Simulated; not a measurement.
Wanted: the native input for a run.

| Property | Result |
| --- | --- |
| Task | band structure |
| Functional | PBE |
| Potentials or basis | built-in PAW |
| Cutoff | 420 eV (not typed: the program's choice for these potentials) |
| k mesh | 9 × 9 × 5 |
| Occupations | fermi-dirac, width 0.05 eV |
| Spin | no spin polarisation |
| Path | [["G", "X", "S", "R", "A", "Z", "G", "Y", "X1", "A1", "T", "Y"], ["Z", "T"]] |
| Points for each segment of the path | 14 |

Crystal: CuO.

```
CELL_PARAMETERS angstrom
1.99097 -2.15355 0.00000
1.99097 2.15355 0.00000
0.00000 0.00000 5.15593
ATOMIC_POSITIONS crystal
Cu 0.50000 0.00000 0.00000
Cu 0.00000 0.50000 0.50000
O 0.50000 0.50000 0.25000
O 0.50000 0.50000 0.75000
```

Measurements of this composition are mostly on another form, of space group No. 15.

The input as run:

input.yaml

```yaml
crystal:
  lattice:
    - [1.990968, -2.15355, 0.0]
    - [1.990968, 2.15355, 0.0]
    - [0.0, 0.0, 5.155928]
  atoms:
    - { symbol: Cu, position: [0.5, 0.0, 0.0] }
    - { symbol: Cu, position: [0.0, 0.5, 0.5] }
    - { symbol: O, position: [0.5, 0.5, 0.25] }
    - { symbol: O, position: [0.5, 0.5, 0.75] }
hamiltonian:
  xc: pbe
  pseudopotentials: { kind: paw }
kpoints:
  mp_grid: { grid: [9, 9, 5] }
  band_path:
    path:
      - [[0.0, 0.0, 0.0], [0.463677429, 0.463677429, 0.0], [0.0, 0.5, 0.0], [0.0, 0.5, 0.5], [0.463677429, 0.463677429, 0.5], [0.0, 0.0, 0.5], [0.0, 0.0, 0.0], [-0.5, 0.5, 0.0], [-0.463677429, 0.536322571, 0.0], [-0.463677429, 0.536322571, 0.5], [-0.5, 0.5, 0.5], [-0.5, 0.5, 0.0]]
      - [[0.0, 0.0, 0.5], [-0.5, 0.5, 0.5]]
    npoints: 14
scf:
  occupations: { method: fermi_dirac, width: 0.05 }
  n_extra_bands: 10
output:
  forces: true
  stress: true
  eigenvalues: true
  fatbands: false
  write_density: true
  write_potential: true
  elf: true
  volumetric_format: npy
```

Potentials or basis: built-in PAW.

Launch:

```bash
$ dft run input.yaml --threads 2 --pin off --max-ram 5632MiB --backend cpu --events-out ev --progress --plain --runs-dir out
```

It gave:

- Pressure: 1.4 GPa
- Band gap on the k mesh: none (metal or under the smearing width)

Caveat: the pressure holds a Pulay correction of +0.6 GPa for the finite cutoff; the run has no spin polarisation; semilocal functionals often make such compounds metallic where correlation or magnetic order opens a gap, which also shifts bond lengths.

Run time: 6.1 s on 2 threads of Arm Neoverse V1 (shared host), peak memory 0.41 GiB.
